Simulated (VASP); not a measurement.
# GaBi: work function with revPBE

Slab: GaBi, a slab with vacuum.

```
Bi Ga
1.0
     4.50097    0.00000    0.00000
    -2.25048    3.89795    0.00000
     0.00000    0.00000   23.26880
Bi Ga
3 3
Direct
  0.33333 0.66667 0.32232
  0.66667 0.33333 0.48026
  0.00000 0.00000 0.63820
  0.66667 0.33333 0.36180
  0.00000 0.00000 0.51974
  0.33333 0.66667 0.67768
```

```
Program                : VASP 6.6.1
Task                   : work function
Functional             : revPBE
Potentials or basis    : VASP PAW PBE potentials, release 64 (Bi_d, Ga_d)
Cutoff                 : 520 eV
k mesh                 : 5 × 5 × 1
Occupations            : fermi-dirac, width 0.05 eV
Spin                   : no spin polarisation
Dipole correction      : yes
Further INCAR settings : ALGO = Fast; EDIFF = 1e-07
```

| Property | Result |
| --- | --- |
| Largest force | 0.761 eV/Å |
| Band gap on the k mesh | none (metal or under the smearing width) |
| Work function of the upper face | 3.50 eV |
| Work function of the lower face | 4.57 eV |

Forces in eV/Å, atoms in the order of the input:
```
Bi   0.000  0.000 -0.368
Bi   0.000  0.000  0.387
Bi   0.000  0.000  0.761
Ga   0.000  0.000 -0.164
Ga   0.000  0.000 -0.435
Ga   0.000  0.000 -0.182
```

Levels at points of the mesh, in eV from the Fermi level:
```csv
k point,band 38,band 39,band 40,band 41,band 42,band 43,band 44,band 45,band 46,band 47
"(0.00, 0.00, 0.00)",-0.81,-0.31,-0.31,-0.08,0.28,0.28,0.39,0.56,1.37,3.15
```

It took 7.1 min on 1 thread of AMD EPYC 7R13 Processor (Zen 3), with other jobs on the host, peak memory 0.51 GiB.

Caveat: the PAW data sets were made with another functional, which shifts forces and pressure a little; spin-orbit coupling is left out, which moves the levels of the heavy elements.
